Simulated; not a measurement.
Bicrystals of relaxed bulk KCuCl3 (Pm-3m, 21.43 Å³/atom, gap on the mesh 0.00 eV): one grain is mirrored in the boundary plane and shifted (fractions of the plane's cell), where said the two species change places in it, close atoms are joined, tilt boundaries are opened by 0.15 Å, then atoms and the cell's height are relaxed. Energies are the mean of the cell's two boundaries over the bulk on a matched mesh; other shifts may lie lower.

Computed with an electronic-structure code, DFT PBEsol, scalar-relativistic, plane waves, PAW.

Cutoff 420 eV, Gaussian smearing of 0.10 eV, energies at zero smearing, symmetry of each start kept, no spin polarisation.

| start | atoms | k mesh | boundary energy (mJ/m²) | excess width (Å) | gap on the mesh (eV) |
| --- | --- | --- | --- | --- | --- |
| Σ3 (111), mirror on a plane, shift [0, 0] | 30 | 6×6×2 | 55 | 0.15 | 0 |
| Σ3 (111), mirror between planes, shift [0, 0] | 25 | 6×6×2 | 290 | 0.31 | 0 |

Spin polarisation was left out, and a magnetic state may lie lower.

Small energy differences in metals hang on the k mesh (about 10 mJ/m² or 1 to 2 meV/atom on the mesh of the relaxation).

Cost: 2 runs of about 56 core-minutes in all, on Intel Xeon Platinum 8375C (Ice Lake) (shared hosts).